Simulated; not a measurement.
# Cu2S: which structure is lowest, part 3 of 3

Aim: relax 2 candidate structures of Cu2S by the same steps and rank them by energy.

DFT PBE, scalar-relativistic, plane waves, PAW. Earlier steps stand in the parts before.

## (7) Full relaxation (candidate B)

input.yaml

```yaml
crystal:
  lattice:
    - [4.2489421251, 0.0, 0.0]
    - [-2.1244710625, 3.6796918195, 0.0]
    - [0.0, 0.0, 5.365059]
  atoms:
    - { symbol: Cu, position: [0.0, 0.0, 0.75] }
    - { symbol: Cu, position: [0.33333333, 0.66666667, 0.75] }
    - { symbol: Cu, position: [0.66666667, 0.33333333, 0.25] }
    - { symbol: Cu, position: [0.0, 0.0, 0.25] }
    - { symbol: S, position: [0.66666667, 0.33333333, 0.75] }
    - { symbol: S, position: [0.33333333, 0.66666667, 0.25] }
basis:
  ecutwfc: 420
kpoints:
  mp_grid: { grid: [12, 12, 8] }
hamiltonian:
  xc: pbe
scf:
  occupations: { method: gaussian, width: 0.1 }
output:
  forces: true
  stress: true
  eigenvalues: true
relax:
  adjacent_minimum: "off"
  f_tol: 0.01
  max_steps: 80
  cell: { stress_tol: 0.05 }
```

On the command line:

```console
dft run input.yaml --threads 1 --pin off --max-ram 2560MiB --backend cpu --events-out ev --progress --plain --runs-dir out
```

Log:

```text
Warning: RAYON_NUM_THREADS=1 ignored (pool sized by the plan → 1); use --threads N
Engine: dft, aarch64-unknown-linux-gnu
Pseudopotentials: kind: paw
Pseudopotential: Cu, paw, valence charge 19, recommended cutoff 420 eV (normal), Cu.paw
Pseudopotential: S, paw, valence charge 6, recommended cutoff 420 eV (normal), S.paw
Functional definition: PBE
  parameter kappa = 0.804
  parameter beta = 0.06672455060314922
  exchange = pbe_x(kappa = kappa, mu = beta*pi^2/3)
  correlation = pbe_c(beta = beta)
Crystal: 6 atoms, lattice volume = 83.882 Å³
Basis set: ecut = 420 eV, 1619 PW (Γ), exchange–correlation on 60×60×72 points (8 copies of the dense FFT grid, shifted against one another)
Bands: 53, of which v1, the nominal top of the filled ones, is band 44 counted from 1 (43 counted from 0)
Symmetry: 24 space group operations
Space group: P63/mmc (ITA 194), of the structure as read, at distance tolerance 4.4e-5 Å
k-points: 95 of 1152
Non-local potential: Cu, projectors of the file, l = 0: 3, l = 1: 2, l = 2: 3, l = 3: 1
Non-local potential: S, projectors of the file, l = 0: 2, l = 1: 2, l = 2: 2
PAW form: soft (Blöchl's): semilocal exchange-correlation on the pseudo side does not see the compensation charge
PAW one-centre angular grid: Cu, 590 points (default); XC on 64 Gauss nodes
PAW one-centre angular grid: S, 110 points (default); XC on 64 Gauss nodes
Initial density: superposition of atomic densities (neutral atoms: chi_scale 0, normalization atom), corrected by the library's trained network
Initial wavefunctions: pseudopotential atomic-orbital guess
Functional: x = pbe(κ = 0.804, μ = 0.2195149727645171), c = pbe(β = 0.06672455060314922)
SCF iter   1: F=—  HF=-28304.220250 eV  |F-HF|=—  |Δ(HF+E_count)|=         —  Δρ=5.82e-3  dr2=1.87e-2  ethr=1.77e-3  ⟨swp⟩=5.7  Hψ=17786  notcnv=0  defer=9
preconditioner: auto → Kerker (q_TF=auto, 2.750 Å⁻¹)  [metal: Δε(μ)=0.011 eV  Ē_g=8.607 eV  σ=0.100 eV  W_gap=0.06  n_scr=22 (ndim 8)  ℏωp=30.3 eV  f_vac=0.000  D(μ)=0.57/eV (n_scr^D=0)]
SCF iter   2: F=—  HF=-28304.217836 eV  |F-HF|=—  |Δ(HF+E_count)|=   2.41e-3  Δρ=1.95e-3  dr2=2.78e-3  ethr=2.13e-5  ⟨swp⟩=2.1  Hψ=7846  notcnv=0  defer=35
SCF iter   3: F=—  HF=-28304.217018 eV  |F-HF|=—  |Δ(HF+E_count)|=   8.18e-4  Δρ=1.44e-3  dr2=1.67e-3  ethr=3.16e-6  ⟨swp⟩=2.0  Hψ=6656  notcnv=0  defer=35
SCF iter   4: F=—  HF=-28304.216688 eV  |F-HF|=—  |Δ(HF+E_count)|=   3.30e-4  Δρ=2.95e-4  dr2=1.13e-4  ethr=1.90e-6  ⟨swp⟩=2.2  Hψ=6347  notcnv=0  defer=35
SCF iter   5: F=—  HF=-28304.216689 eV  |F-HF|=—  |Δ(HF+E_count)|=   1.45e-6  Δρ=1.68e-4  dr2=1.75e-5  ethr=1.29e-7  ⟨swp⟩=2.1  Hψ=6896  notcnv=0  defer=35
SCF iter   6: F=—  HF=-28304.216603 eV  |F-HF|=—  |Δ(HF+E_count)|=   8.65e-5  Δρ=8.72e-5  dr2=4.21e-6  ethr=1.98e-8  ⟨swp⟩=2.0  Hψ=6832  notcnv=0  defer=35
SCF iter   7: F=—  HF=-28304.216602 eV  |F-HF|=—  |Δ(HF+E_count)|=   7.22e-7  Δρ=2.98e-5  dr2=5.69e-7  ethr=4.78e-9  ⟨swp⟩=2.0  Hψ=8531  notcnv=0  defer=35
SCF iter   8: F=—  HF=-28304.216602 eV  |F-HF|=—  |Δ(HF+E_count)|=   1.18e-8  Δρ=1.15e-5  dr2=1.23e-7  ethr=6.47e-10  ⟨swp⟩=2.0  Hψ=8100  notcnv=0  defer=35
SCF iter   9: F=-28304.216602 eV  HF=-28304.216602 eV  |F-HF|=6.73e-9  |Δ(HF+E_count)|=   6.63e-9  Δρ=2.72e-6  dr2=8.17e-9  ethr=1.14e-10  ⟨swp⟩=7.4  Hψ=17406  notcnv=0
SCF 1 converged in 9 iterations: F = -28304.216602 eV  dr2 = 8.17e-9
relax step   1: F+E_penalty+E_count = -28304.21660221 eV  Δ(F+E_penalty+E_count) = +0.000e0 eV  max|allowed force component| = 1.322e-16 eV/Å  Δτ_max = 0.0000 Å  P = +1.300 GPa  Ω = 83.882 Å³  (9 SCF iters, dr2 threshold 1.00e-7 eV, accepted)
Crystal: 6 atoms, lattice volume = 84.568 Å³
Basis set: ecut = 420 eV, 1657 PW (Γ), exchange–correlation on 60×60×72 points (8 copies of the dense FFT grid, shifted against one another)
Initial density: handed on by an earlier stage of this run
Initial wavefunctions: those handed on with the density
iter 1 solved again at ethr=2.41e-6 eV; its pass at ethr=3.10e-3 eV (dr2=2.12e-3 eV) is discarded
SCF iter   1: F=—  HF=-28304.220440 eV  |F-HF|=—  |Δ(HF+E_count)|=         —  Δρ=1.85e-3  dr2=1.92e-3  ethr=2.41e-6  ⟨swp⟩=2.1  Hψ=20291  notcnv=0
preconditioner: auto → Kerker (q_TF=auto, 2.746 Å⁻¹)  [metal: Δε(μ)=0.003 eV  Ē_g=8.555 eV  σ=0.100 eV  W_gap=0.02  n_scr=22 (ndim 8)  ℏωp=30.2 eV  f_vac=0.000  D(μ)=0.63/eV (n_scr^D=0)]
SCF iter   2: F=—  HF=-28304.220134 eV  |F-HF|=—  |Δ(HF+E_count)|=   3.06e-4  Δρ=3.23e-4  dr2=1.04e-4  ethr=2.19e-6  ⟨swp⟩=2.0  Hψ=6761  notcnv=0
SCF iter   3: F=—  HF=-28304.219981 eV  |F-HF|=—  |Δ(HF+E_count)|=   1.54e-4  Δρ=2.91e-4  dr2=7.41e-5  ethr=1.18e-7  ⟨swp⟩=2.0  Hψ=7128  notcnv=0
SCF iter   4: F=—  HF=-28304.219967 eV  |F-HF|=—  |Δ(HF+E_count)|=   1.41e-5  Δρ=6.45e-5  dr2=2.44e-6  ethr=8.42e-8  ⟨swp⟩=2.0  Hψ=6643  notcnv=0
iter 5 did not close the SCF: its close was put off for the readings that it lacked (scf_convergence_deferred on its scf_iter line)
SCF iter   5: F=-28304.219969 eV  HF=-28304.219969 eV  |F-HF|=2.97e-7  |Δ(HF+E_count)|=   2.71e-6  Δρ=2.45e-5  dr2=3.25e-7  ethr=2.77e-9  ⟨swp⟩=2.0  Hψ=9101  notcnv=0
SCF iter   6: F=-28304.219969 eV  HF=-28304.219969 eV  |F-HF|=8.97e-8  |Δ(HF+E_count)|=   2.92e-8  Δρ=1.14e-5  dr2=9.21e-8  ethr=3.69e-10  ⟨swp⟩=2.0  Hψ=16742  notcnv=0
SCF 2 converged in 6 iterations: F = -28304.219969 eV  dr2 = 9.21e-8
relax step   2: F+E_penalty+E_count = -28304.21996911 eV  Δ(F+E_penalty+E_count) = -3.367e-3 eV  max|allowed force component| = 6.476e-17 eV/Å  Δτ_max = 0.0000 Å  P = +0.541 GPa  Ω = 84.568 Å³  energy of the carried Pulay correction = -3.710e-4 eV  (6 SCF iters, dr2 threshold 6.00e-7 eV, accepted)
Crystal: 6 atoms, lattice volume = 85.110 Å³
iter 1 solved again at ethr=1.51e-6 eV; its pass at ethr=3.10e-3 eV (dr2=1.33e-3 eV) is discarded
SCF iter   1: F=—  HF=-28304.220938 eV  |F-HF|=—  |Δ(HF+E_count)|=         —  Δρ=1.43e-3  dr2=1.17e-3  ethr=1.51e-6  ⟨swp⟩=2.2  Hψ=20413  notcnv=0
preconditioner: auto → Kerker (q_TF=auto, 2.744 Å⁻¹)  [metal: Δε(μ)=0.007 eV  Ē_g=8.518 eV  σ=0.100 eV  W_gap=0.04  n_scr=22 (ndim 8)  ℏωp=30.1 eV  f_vac=0.000  D(μ)=0.65/eV (n_scr^D=2)]
SCF iter   2: F=—  HF=-28304.220754 eV  |F-HF|=—  |Δ(HF+E_count)|=   1.84e-4  Δρ=2.57e-4  dr2=6.40e-5  ethr=1.32e-6  ⟨swp⟩=2.0  Hψ=6785  notcnv=0
SCF iter   3: F=—  HF=-28304.220616 eV  |F-HF|=—  |Δ(HF+E_count)|=   1.38e-4  Δρ=2.31e-4  dr2=4.67e-5  ethr=7.27e-8  ⟨swp⟩=2.0  Hψ=7175  notcnv=0
SCF iter   4: F=—  HF=-28304.220607 eV  |F-HF|=—  |Δ(HF+E_count)|=   8.81e-6  Δρ=5.09e-5  dr2=1.67e-6  ethr=5.30e-8  ⟨swp⟩=2.0  Hψ=6581  notcnv=0
iter 5 did not close the SCF: its close was put off for the readings that it lacked (scf_convergence_deferred on its scf_iter line)
SCF iter   5: F=-28304.220609 eV  HF=-28304.220609 eV  |F-HF|=1.50e-7  |Δ(HF+E_count)|=   1.66e-6  Δρ=1.92e-5  dr2=1.98e-7  ethr=1.89e-9  ⟨swp⟩=2.0  Hψ=8561  notcnv=0
SCF iter   6: F=-28304.220609 eV  HF=-28304.220609 eV  |F-HF|=8.33e-8  |Δ(HF+E_count)|=   4.74e-9  Δρ=1.04e-5  dr2=7.79e-8  ethr=2.25e-10  ⟨swp⟩=1.9  Hψ=15317  notcnv=0
SCF 3 converged in 6 iterations: F = -28304.220609 eV  dr2 = 7.79e-8
relax step   3: F+E_penalty+E_count = -28304.22060901 eV  Δ(F+E_penalty+E_count) = -6.399e-4 eV  max|allowed force component| = 8.327e-17 eV/Å  Δτ_max = 0.0000 Å  P = -0.010 GPa  Ω = 85.110 Å³  energy of the carried Pulay correction = -6.568e-4 eV  (6 SCF iters, dr2 threshold 6.00e-7 eV, accepted)
Crystal: 6 atoms, lattice volume = 85.153 Å³
iter 1 solved again at ethr=1.34e-8 eV; its pass at ethr=3.10e-3 eV (dr2=1.18e-5 eV) is discarded
SCF iter   1: F=—  HF=-28304.220732 eV  |F-HF|=—  |Δ(HF+E_count)|=         —  Δρ=1.27e-4  dr2=9.35e-6  ethr=1.34e-8  ⟨swp⟩=2.0  Hψ=19659  notcnv=0
preconditioner: auto → Kerker (q_TF=auto, 2.743 Å⁻¹)  [metal: Δε(μ)=0.010 eV  Ē_g=8.508 eV  σ=0.100 eV  W_gap=0.06  n_scr=22 (ndim 8)  ℏωp=30.1 eV  f_vac=0.000  D(μ)=0.67/eV (n_scr^D=2)]
SCF iter   2: F=—  HF=-28304.220621 eV  |F-HF|=—  |Δ(HF+E_count)|=   1.11e-4  Δρ=3.67e-5  dr2=1.05e-6  ethr=1.06e-8  ⟨swp⟩=2.0  Hψ=6839  notcnv=0
SCF iter   3: F=—  HF=-28304.220620 eV  |F-HF|=—  |Δ(HF+E_count)|=   2.79e-7  Δρ=2.82e-5  dr2=7.17e-7  ethr=1.19e-9  ⟨swp⟩=2.2  Hψ=7399  notcnv=0
SCF iter   4: F=—  HF=-28304.220620 eV  |F-HF|=—  |Δ(HF+E_count)|=   1.09e-7  Δρ=7.91e-6  dr2=6.15e-8  ethr=8.15e-10  ⟨swp⟩=2.2  Hψ=6592  notcnv=0
iter 5 did not close the SCF: its close was put off for the readings that it lacked (scf_convergence_deferred on its scf_iter line)
SCF iter   5: F=-28304.220620 eV  HF=-28304.220620 eV  |F-HF|=8.95e-10  |Δ(HF+E_count)|=   1.94e-9  Δρ=2.91e-6  dr2=4.62e-9  ethr=6.99e-11  ⟨swp⟩=2.0  Hψ=7439  notcnv=0
SCF iter   6: F=-28304.220620 eV  HF=-28304.220620 eV  |F-HF|=2.22e-9  |Δ(HF+E_count)|=   1.57e-9  Δρ=1.57e-6  dr2=1.76e-9  ethr=5.25e-12  ⟨swp⟩=2.0  Hψ=16854  notcnv=0
SCF 4 converged in 6 iterations: F = -28304.220620 eV  dr2 = 1.76e-9
relax step   4: F+E_penalty+E_count = -28304.22062032 eV  Δ(F+E_penalty+E_count) = -1.131e-5 eV  max|allowed force component| = 5.397e-17 eV/Å  Δτ_max = 0.0000 Å  P = -0.033 GPa  Ω = 85.153 Å³  energy of the carried Pulay correction = -6.752e-4 eV  (6 SCF iters, dr2 threshold 1.46e-8 eV, accepted)
Crystal: 6 atoms, lattice volume = 85.209 Å³
iter 1 solved again at ethr=5.60e-8 eV; its pass at ethr=3.10e-3 eV (dr2=4.93e-5 eV) is discarded
SCF iter   1: F=—  HF=-28304.220793 eV  |F-HF|=—  |Δ(HF+E_count)|=         —  Δρ=2.42e-4  dr2=3.31e-5  ethr=5.60e-8  ⟨swp⟩=2.8  Hψ=21244  notcnv=0
preconditioner: auto → Kerker (q_TF=auto, 2.743 Å⁻¹)  [metal: Δε(μ)=0.009 eV  Ē_g=8.509 eV  σ=0.100 eV  W_gap=0.05  n_scr=22 (ndim 8)  ℏωp=30.1 eV  f_vac=0.000  D(μ)=0.67/eV (n_scr^D=2)]
SCF iter   2: F=—  HF=-28304.220683 eV  |F-HF|=—  |Δ(HF+E_count)|=   1.10e-4  Δρ=1.13e-4  dr2=8.86e-6  ethr=3.76e-8  ⟨swp⟩=2.3  Hψ=6322  notcnv=0
SCF iter   3: F=—  HF=-28304.220669 eV  |F-HF|=—  |Δ(HF+E_count)|=   1.38e-5  Δρ=6.89e-5  dr2=4.30e-6  ethr=1.01e-8  ⟨swp⟩=2.3  Hψ=7422  notcnv=0
SCF iter   4: F=—  HF=-28304.220669 eV  |F-HF|=—  |Δ(HF+E_count)|=   6.99e-7  Δρ=1.85e-5  dr2=3.89e-7  ethr=4.88e-9  ⟨swp⟩=2.5  Hψ=7202  notcnv=0
SCF iter   5: F=—  HF=-28304.220668 eV  |F-HF|=—  |Δ(HF+E_count)|=   5.56e-8  Δρ=5.68e-6  dr2=2.10e-8  ethr=4.42e-10  ⟨swp⟩=2.1  Hψ=7424  notcnv=0
SCF iter   6: F=-28304.220668 eV  HF=-28304.220668 eV  |F-HF|=5.24e-9  |Δ(HF+E_count)|=   3.12e-9  Δρ=2.87e-6  dr2=4.51e-9  ethr=1.45e-11  ⟨swp⟩=4.1  Hψ=16994  notcnv=0
SCF 5 converged in 6 iterations: F = -28304.220668 eV  dr2 = 4.51e-9
relax step   5: F+E_penalty+E_count = -28304.22066848 eV  Δ(F+E_penalty+E_count) = -4.816e-5 eV  max|allowed force component| = 1.025e-16 eV/Å  Δτ_max = 0.0000 Å  P = +0.002 GPa  Ω = 85.209 Å³  energy of the carried Pulay correction = -6.857e-4 eV  (6 SCF iters, dr2 threshold 1.28e-8 eV, accepted)
Basis set: ecut = 420 eV, 1657 PW (Γ), exchange–correlation on 60×60×80 points (8 copies of the dense FFT grid, shifted against one another)
Initial wavefunctions: pseudopotential atomic-orbital guess (no wavefunctions were taken with the density)
iter 1 solved again at ethr=1.42e-7 eV; its pass at ethr=3.10e-3 eV (dr2=1.25e-4 eV) is discarded
SCF iter   1: F=—  HF=-28304.220459 eV  |F-HF|=—  |Δ(HF+E_count)|=         —  Δρ=4.23e-4  dr2=3.29e-6  ethr=1.42e-7  ⟨swp⟩=3.1  Hψ=29160  notcnv=0
preconditioner: auto → Kerker (q_TF=auto, 2.743 Å⁻¹)  [metal: Δε(μ)=0.009 eV  Ē_g=8.508 eV  σ=0.100 eV  W_gap=0.05  n_scr=22 (ndim 8)  ℏωp=30.1 eV  f_vac=0.000  D(μ)=0.68/eV (n_scr^D=2)]
SCF iter   2: F=—  HF=-28304.221105 eV  |F-HF|=—  |Δ(HF+E_count)|=   6.46e-4  Δρ=2.16e-4  dr2=1.13e-6  ethr=3.74e-9  ⟨swp⟩=2.1  Hψ=8409  notcnv=0
SCF iter   3: F=—  HF=-28304.221325 eV  |F-HF|=—  |Δ(HF+E_count)|=   2.20e-4  Δρ=2.21e-5  dr2=9.01e-8  ethr=1.28e-9  ⟨swp⟩=2.6  Hψ=7171  notcnv=0
SCF iter   4: F=—  HF=-28304.221326 eV  |F-HF|=—  |Δ(HF+E_count)|=   1.02e-6  Δρ=2.64e-6  dr2=3.69e-9  ethr=1.02e-10  ⟨swp⟩=2.0  Hψ=8552  notcnv=0
SCF iter   5: F=—  HF=-28304.221326 eV  |F-HF|=—  |Δ(HF+E_count)|=   7.21e-9  Δρ=1.55e-6  dr2=3.49e-10  ethr=4.20e-12  ⟨swp⟩=2.0  Hψ=7433  notcnv=0
SCF iter   6: F=—  HF=-28304.221326 eV  |F-HF|=—  |Δ(HF+E_count)|=   5.62e-9  Δρ=5.93e-7  dr2=1.48e-10  ethr=1.00e-12  ⟨swp⟩=4.1  Hψ=17358  notcnv=0
SCF iter   7: F=-28304.221326 eV  HF=-28304.221326 eV  |F-HF|=7.28e-12  |Δ(HF+E_count)|=  1.60e-10  Δρ=2.13e-7  dr2=2.09e-11  ethr=1.00e-12  ⟨swp⟩=3.0  Hψ=17099  notcnv=0
SCF 6 converged in 7 iterations: F = -28304.221326 eV  dr2 = 2.09e-11
relax step   6: F+E_penalty+E_count = -28304.22132578 eV  Δ(F+E_penalty+E_count) = -6.573e-4 eV  max|allowed force component| = 8.751e-17 eV/Å  Δτ_max = 0.0000 Å  P = -0.006 GPa  Ω = 85.209 Å³  stress off target by 8.84e-3 GPa  SCF on the basis re-selected at this cell (its energy is not comparable with the rows above)  (7 SCF iters)
basis re-selected at this cell: Δ(F+E_penalty+E_count) = -6.573e-4 eV, ΔP = -0.008 GPa vs the last step (what re-selecting the basis moved, of the pressure what is left beyond the Pulay correction that the steps carried, after the strain that the cell walked since its last selection, with what the two solves' SCF thresholds leave and, on support functions, any second-order correction that the steps lacked; it is no measure of the basis error at this ecutwfc). The dense FFT grid was sized anew with the basis: this SCF ran on 30×30×40 points, the steps before it on 30×30×36, so part of this shift can come from that change (see relax.cell in the input reference). This SCF's stress stands 8.84e-3 GPa from its target on what of the cell is left free (relax.cell.stress_tol is 5.00e-2 GPa) and its largest allowed force component is 8.75e-17 eV/Å (relax.f_tol is 1.00e-2 eV/Å): within both
SCF converged after 7 iterations
Free energy (F): -28304.221326 eV
Harris-Foulkes:  -28304.221326 eV  (|F-HF|=7.28e-12)
Internal energy: -28304.217951 eV  (E = F + TS)
E sigma→0 (E₀):  -28304.219638 eV
Entropy (-TS):   -0.003375 eV (-0.563 meV/atom)
Fermi energy:    12.835788 eV
--- Per-component energies (eV) ---
  E_band       = -1670.862368
  E_kinetic    = 1414.330973
  E_local      = -19811.360503  (includes V_loc(G=0)·N_el)
  E_nonlocal   = 1650.472463
  E_hartree    = 8788.908604
  E_xc         = -547.630621
  E_vxc        = -630.921769  (∫ρ·V_xc dr)
  E_paw        = -7881.322211  (= ΣΔE_a)
  E_vpaw       = -1871.201513  (= ΣTr[D̂ρ^β])
  E_aug_tail   = 0.001263  (compensation charges beyond the density's cutoff)
  E_ewald      = -11917.617919
  E_smearing   = -0.003375  (= −TS)
  E_closure    = -0.000000  (closes the sum)
  Σ components = -28304.221326   (vs F -28304.221326, Δ=0.00e0)
--- Forces (eV/Å), atoms counted from 1 ---
  atom   1  Cu    -0.00000000     0.00000000    -0.00000000
  atom   2  Cu    -0.00000000     0.00000000    -0.00000000
  atom   3  Cu     0.00000000    -0.00000000     0.00000000
  atom   4  Cu     0.00000000    -0.00000000     0.00000000
  atom   5  S      0.00000000     0.00000000    -0.00000000
  atom   6  S     -0.00000000     0.00000000     0.00000000
  max |Σ_I F_I| component: 3.01e-17 eV/Å
--- Stress (GPa, compression-positive) ---
       -0.008843       0.000000       0.000000
       -0.000000      -0.008843       0.000000
        0.000000       0.000000       0.000195
  P = ⅓ Tr σ = -0.0058 GPa (-0.058 kbar)
--- Band table (eV; the first three rows and the last of 95) ---
  k-point 0: bands = ["-99.8372", "-99.8353", "-99.5490", "-99.5489", "-57.2504", "-57.2504", "-57.2481", "-57.2481", "-57.2184", "-57.1912", "-57.0334", "-57.0334", "-57.0332", "-57.0332", "-56.7743", "-56.7736", "-1.9471", "-0.6091", "6.9607", "7.0461", "7.0461", "7.5471", "7.5471", "8.9908", "9.4057", "9.4057", "9.6619", "9.6619", "9.7333", "9.7333", "9.9697", "9.9697", "10.0230", "10.1323", "10.4869", "10.4869", "10.6533", "10.6533", "10.7984", "11.1811", "11.5779", "12.5872", "12.5872", "12.6734", "12.8264", "12.8264", "15.5074", "15.5074", "16.9427", "16.9427", "17.1985", "18.8986", "20.6773"]
  k-point 1: bands = ["-99.8372", "-99.8354", "-99.5490", "-99.5490", "-57.2503", "-57.2503", "-57.2482", "-57.2482", "-57.2173", "-57.1923", "-57.0334", "-57.0334", "-57.0332", "-57.0332", "-56.7743", "-56.7737", "-1.9032", "-0.6688", "7.0061", "7.0608", "7.0608", "7.5218", "7.5218", "8.9679", "9.4247", "9.4247", "9.6573", "9.6573", "9.7403", "9.7403", "9.9782", "9.9782", "9.9996", "10.1262", "10.4767", "10.4767", "10.6313", "10.6439", "10.6439", "10.8510", "12.2414", "12.6062", "12.6062", "12.7114", "12.8351", "12.8351", "15.4859", "15.4859", "16.7993", "16.7993", "17.1110", "19.0256", "20.8756"]
  k-point 2: bands = ["-99.8369", "-99.8356", "-99.5490", "-99.5490", "-57.2500", "-57.2500", "-57.2485", "-57.2485", "-57.2144", "-57.1952", "-57.0334", "-57.0334", "-57.0332", "-57.0332", "-56.7742", "-56.7737", "-1.7756", "-0.8340", "7.1039", "7.1039", "7.1557", "7.4535", "7.4535", "8.7830", "9.4749", "9.4749", "9.6443", "9.6443", "9.7638", "9.7638", "9.8812", "9.9839", "9.9839", "10.0993", "10.3370", "10.4623", "10.4623", "10.6162", "10.6162", "10.8989", "12.6587", "12.6587", "12.8496", "12.8496", "12.9118", "12.9980", "15.4628", "15.4628", "16.4518", "16.4518", "16.9446", "19.4033", "19.7137"]
  k-point 94: bands = ["-99.8362", "-99.8362", "-99.5491", "-99.5491", "-57.2512", "-57.2512", "-57.2449", "-57.2449", "-57.2047", "-57.2047", "-57.0378", "-57.0378", "-57.0314", "-57.0314", "-56.7740", "-56.7740", "-0.7467", "-0.7467", "6.0117", "6.0117", "6.4360", "6.4360", "8.6607", "8.6607", "9.2369", "9.2369", "9.4044", "9.4044", "9.4913", "9.4913", "9.7560", "9.7560", "9.9127", "9.9127", "10.1687", "10.1687", "10.5217", "10.5217", "10.7413", "10.7413", "10.9495", "10.9495", "12.6523", "12.6523", "15.9427", "15.9427", "16.9039", "16.9039", "18.1315", "18.1315", "18.3857", "18.3857", "20.3306"]
--- Relaxed structure (5 steps of the walk, 5 accepted, 1 SCFs on fresh bases) ---
  F+E_penalty+E_count = -28304.22132578 eV   max|allowed force component| = 8.751e-17 eV/Å   (the final SCF, on the basis selected at the relaxed cell)
  cell:  # Å, volume = 85.2094 Å³
    - [4.258077784056443, -2.8929561001706166e-11, 0.0]
    - [-2.1290388920031678, 3.6876035322974934, 0.0]
    - [0.0, 0.0, 5.426620922707138]
  atoms:
    - { symbol: Cu, position: [4.779153268541925e-36, 9.01401397545582e-35, 0.7500000000000001] }
    - { symbol: Cu, position: [0.3333333333333333, 0.6666666666666665, 0.7500000000000001] }
    - { symbol: Cu, position: [0.6666666666666666, 0.3333333333333333, 0.25000000000000006] }
    - { symbol: Cu, position: [9.480741523281072e-35, -3.198521087989258e-35, 0.25000000000000006] }
    - { symbol: S, position: [0.6666666666666666, 0.3333333333333333, 0.7500000000000001] }
    - { symbol: S, position: [0.3333333333333333, 0.6666666666666665, 0.25000000000000006] }
```

Wall time 2.9 min (1 thread of Arm Neoverse V1, shared host); peak memory 0.56 GiB.

Relaxation path:

```csv
step,energy from step 1 (eV/cell),largest force component (eV/Å),pressure (GPa),volume (Å³)
1,0.0000,0.0000,1.30,83.88
2,-0.0034,0.0000,0.54,84.57
3,-0.0040,0.0000,-0.01,85.11
4,-0.0040,0.0000,-0.03,85.15
5,-0.0041,0.0000,0.00,85.21
6,-0.0047,0.0000,-0.01,85.21
```

Step 1 is the start. Step 6 repeats the geometry before it on a plane-wave basis chosen anew for that cell, so its energy need not be comparable with the rows above.

|  | before | after | change |
| --- | --- | --- | --- |
| a (Å) | 4.249 | 4.258 | +0.2 % |
| b (Å) | 4.249 | 4.258 | +0.2 % |
| c (Å) | 5.365 | 5.427 | +1.1 % |
| volume (Å³/atom) | 13.98 | 14.20 | +1.6 % |
| shortest distance (Å) | 2.453 | 2.458 | +0.2 % |
| space group (0.01 Å) | P6_3/mmc | P6_3/mmc | same |

Forces and stress were held to the start's 24 operations: a distortion of lower symmetry was not tested.

## (8) Results

The summary covers parts 1 to 3.

Formation energies count from the elements, computed with the same settings in runs not shown here.

| candidate | start | space group at the end | atoms | volume (Å³/atom) | energy above the lowest (meV/atom) | gap on the mesh (eV) | formation energy (eV/atom) |
| --- | --- | --- | --- | --- | --- | --- | --- |
| A | structure listed in a database for this formula (Fm-3m, No. 225) | Fm-3m | 3 | 14.46 | 0.0 | 0.00 | -0.042 |
| B | structure listed in a database for this formula (P6_3/mmc, No. 194) | P6_3/mmc | 6 | 14.20 | 142.0 | 0.00 | +0.100 |

What this shows: The lowest is A, in Fm-3m; B follows 142 meV/atom higher. Other structures, not tried here, may lie lower. With -0.04 eV/atom the lowest lies under the elements, which doesn't yet make it stable against other compounds of them.
